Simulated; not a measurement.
Runs of the program on CdS (Greenockite). The structure is hexagonal, space group P6_3mc (No. 186). Conventional cell: a = 4.150 Å, b = 4.150 Å, c = 6.737 Å, α = 90.00°, β = 90.00°, γ = 120.00°. Around Cd (site symmetry 3m) lie 4 S at 2.53 to 2.54 Å. S (site symmetry 3m) is surrounded by 4 Cd at 2.53 to 2.54 Å.

```csv
level,gap on the mesh (eV),pressure (GPa),relaxed volume (Å³/atom)
r2SCAN+D3(BJ),1.67,0.0,25.01
r2SCAN+D4,1.66,0.0,25.11
r2SCAN+D3(BJ)+ATM,1.66,0.0,25.10
r2SCAN,(b),0.0,(a)
```

Alike in all rows: task relaxation of cell and atoms; potentials or basis all-electron LAPW, scalar-relativistic; no spin polarisation; cell relaxed; k mesh 7 × 7 × 4; smearing fermi-dirac 0.05 eV; basis error allowed 0.002 eV/atom.

**Question.** Estimate the missing entries.

**Answer.** (a) 25.40; (b) 1.64.

Caveats: an odd mesh through Γ misses points on the zone boundary, where band edges often lie; the dispersion damping was fitted for another functional or another form of the correction (some runs).

A k mesh can miss the band edges, and the runs leave out spin-orbit coupling on Cd.

Timing: 4 timed runs behind this (inputs of 4 atoms) needed 39 to 50 s of wall time each, on 2 threads of Arm Neoverse V2. For example: r2SCAN+D3(BJ) cell relaxation, 39 s; r2SCAN+D4 cell relaxation, 39 s; r2SCAN cell relaxation, 50 s. Each time covers all that its run computed. The hosts were shared with other jobs. The program was a development build.
